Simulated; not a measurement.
**CsHgCl$_{3}$: how the free axis answers a strain**

CsHgCl$_{3}$, Pm-3m, a = 5.396 Å. The structure is a COD entry; whether it is the stable form wasn't checked. The program: PBE, PAW, 420 eV, Γ-centred 8×8×8 mesh on 5 atoms, Gaussian smearing 0.10 eV; no spin polarisation. Series: uniaxial strain along c, with a, b and atoms relaxed; x is the strain in per cent. y is the change of a in per cent of 5.396 Å.

| x (%) | y (%) |
| --- | --- |
| -4.5 | ? |
| -3.0 | 1.02 |
| -1.5 | 0.51 |
| 0.0 | 0.00 |
| 1.5 | -0.44 |
| 3.0 | -0.86 |
| 4.5 | -1.25 |

**Question.** Fit y = c1 x + c2 x² to the other rows, say what c1 measures, and predict the missing y.

**Answer.** Least squares on the rows shown. y = −0.3152 x + 0.008596 x². So −c1 = 0.315 is Poisson's ratio for this pair of axes. At x = -4.5 the fit asked for gives 1.59 %. The run gave 1.56 %, so the fit is 0.03 % too high, a small miss on the scale of the series.

Spin–orbit coupling is left out, which can shift energies with elements as heavy as these.

Symmetry holds off the tilts and polar distortions that many cubic perovskites undergo.

Cost: 7 runs of about 9 core-minutes in all, on Arm Neoverse V1 (shared hosts).